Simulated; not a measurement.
The system is NiO2.

```
Ni O
1.0
     1.40213    0.80952    6.97429
    -1.40213    0.80952    6.97429
     0.00000   -1.61904    6.97429
Ni O
1 2
Direct
  0.00000 0.00000 0.00000
  0.37879 0.37879 0.37879
  0.62121 0.62121 0.62121
```

The cell comes from a database or a generator and needn't be the stable form of this composition.

* Program: an electronic-structure code
* Task: relaxation of cell and atoms
* Functional: RPBE
* Dispersion: D4
* Potentials or basis: built-in PAW
* Cutoff: 420 eV (not typed: the program's choice for these potentials)
* k mesh: 11 × 11 × 11
* Occupations: fermi-dirac, width 0.05 eV
* Spin: collinear spin, ferromagnetic start
* Starting moments: [1.0, 0.0, 0.0] μB

At the start: volume 15.83 Å³/atom.

Q: How do energy, volume and symmetry change on relaxing?

A: It ends after 18 steps and the volume is 10.92 Å³/atom (-31.0 %); space group R-3m (No. 166, to 0.05 Å); moment 0.00 μB per cell.

Step by step:
| step | energy change (eV) | largest force (eV/Å) | volume (Å³) |
| --- | --- | --- | --- |
| 1 | 0.0000 | 0.1613 | 47.50 |
| 2 | -0.0045 | 0.1067 | 47.33 |
| 3 | -0.0108 | 0.0124 | 46.47 |
| 4 | -0.0166 | 0.0164 | 45.33 |
| 5 | -0.0298 | 0.0302 | 42.96 |
| 6 | -0.0457 | 0.1382 | 40.51 |
| 7 | -0.0639 | 0.2603 | 38.06 |
| 8 | -0.0877 | 0.2169 | 35.40 |
| 9 | -0.1036 | 0.3412 | 33.31 |
| 10 | -0.1091 | 0.0053 | 33.55 |
| 11 | -0.1097 | 0.0012 | 33.43 |
| 12 | -0.0996 | 0.0010 | 33.43 |
| 13 | -0.1041 | 0.0094 | 32.54 |
| 14 | -0.1035 | 0.0012 | 32.81 |
| 15 | -0.1032 | 0.0005 | 32.89 |
| 16 | -0.1010 | 0.0005 | 32.89 |
| 17 | -0.1017 | 0.0003 | 32.77 |
| 18 | -0.1011 | 0.0002 | 32.77 |

Final structure:
```
Ni O
1.0
     1.41057    0.81439    4.75406
    -1.41057    0.81439    4.75406
     0.00000   -1.62878    4.75406
Ni O
1 2
Cartesian
  0.0000 0.0000 0.0000
  0.0000 0.0000 5.7037
  0.0000 0.0000 8.5585
```

Caveat: the volume moved by over 15 %; the plane-wave basis is chosen anew once the cell has moved, so the energies of steps on either side of that aren't comparable; the pressure holds a Pulay correction of +0.7 GPa for the finite cutoff; the PAW data sets come from PBE, with cores solved anew for the run's functional, which leaves a small shift of forces and pressure; the starting moments weren't kept.

Timing: the RPBE+D4 cell relaxation behind this (3 atoms in its input) needed 2.7 min (wall time) on 2 threads of AMD EPYC 7R43 (Zen 3), with a peak memory of 0.61 GiB. The command was `dft run input.yaml --threads 2 --pin off --max-ram 5632MiB --backend cpu --events-out ev --progress --plain --runs-dir out`. The host was shared, and the program was a development build.
